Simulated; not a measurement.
InBi, 2 atoms in the cell. Symmetry: F-43m, No. 216, cubic system. Conventional cell: a = 6.767 Å, b = 6.767 Å, c = 6.767 Å, α = 90.00°, β = 90.00°, γ = 90.00°. Bi (site symmetry -43m) has 4 In at 2.93 Å as nearest neighbours. Around In (site symmetry -43m) lie 4 Bi at 2.93 Å. Measurements of this composition are mostly on another form, of space group No. 129.

```yaml
Program: an electronic-structure code
Task: projected density of states
Functional: r2SCAN
Potentials_or_basis: built-in PAW
Cutoff: "500 eV (not typed: the program's choice for these potentials)"
k_mesh: 4 × 4 × 4
Occupations: fermi-dirac, width 0.05 eV
Spin: no spin polarisation
```

Potentials or basis: built-in PAW.

The run is started by

```bash
$ dft run input.yaml --threads 2 --pin off --max-ram 5632MiB --backend cpu --events-out ev --progress --plain --runs-dir out
```

Hardware: 2 threads of Arm Neoverse N1, on a shared host.

Q: Estimate the wall time of this run.

A: Run time: 7.5 s on 2 threads of Arm Neoverse N1, with other jobs on the host, peak memory 0.53 GiB. Counts: scf iterations 6, plane waves 1989, k points 8, bands 20.
